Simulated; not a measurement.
Runs of the program on HgTe (Coloradoite). It takes space group F-43m (No. 216, cubic). The conventional cell has a = 6.429 Å, b = 6.429 Å, c = 6.429 Å, α = 90.00°, β = 90.00°, γ = 90.00°. Hg (site symmetry -43m) has 4 Te at 2.78 Å as nearest neighbours. Te (site symmetry -43m) is surrounded by 4 Hg at 2.78 Å.

```csv
task,level,cell,cutoff (eV),pressure (GPa),relaxed volume (Å³/atom)
relaxation of cell and atoms,BLYP+D4,relaxed,-,0.0,(a)
relaxation of cell and atoms,BLYP,relaxed,-,0.0,39.93
relaxation of cell and atoms,revPBE,relaxed,-,0.0,38.14
relaxation of cell and atoms,PBEsol,relaxed,-,0.0,34.51
band structure,PBEsol,as given,262,(b),-
```

Alike in all rows: potentials or basis all-electron LAPW, scalar-relativistic; no spin polarisation; k mesh 7 × 7 × 7; smearing fermi-dirac 0.05 eV; basis error allowed 0.001 eV/atom.

**Question.** Fill in the values left out.

**Answer.** (a) 36.04; (b) 1.8.

Caveats: the volume moved by over 15 % (some runs); the volume moved by +20 % from the deposited cell, more than functionals usually miss (some runs); the volume moved by +15 % from the deposited cell, more than functionals usually miss (some runs).

Runs at the PBE level aren't shown here.

Wall times with 2 atoms in the input: PBEsol band structure, 29 s; revPBE cell relaxation, 43 s; PBEsol cell relaxation, 49 s; BLYP cell relaxation, 54 s; BLYP+D4 cell relaxation, 61 s. They ran on one thread of Arm Neoverse V2 or Intel Xeon Platinum 8259CL (Skylake/Cascade Lake). This isn't a like-for-like benchmark. The hosts were shared, so the times are rough. The program was a development build.
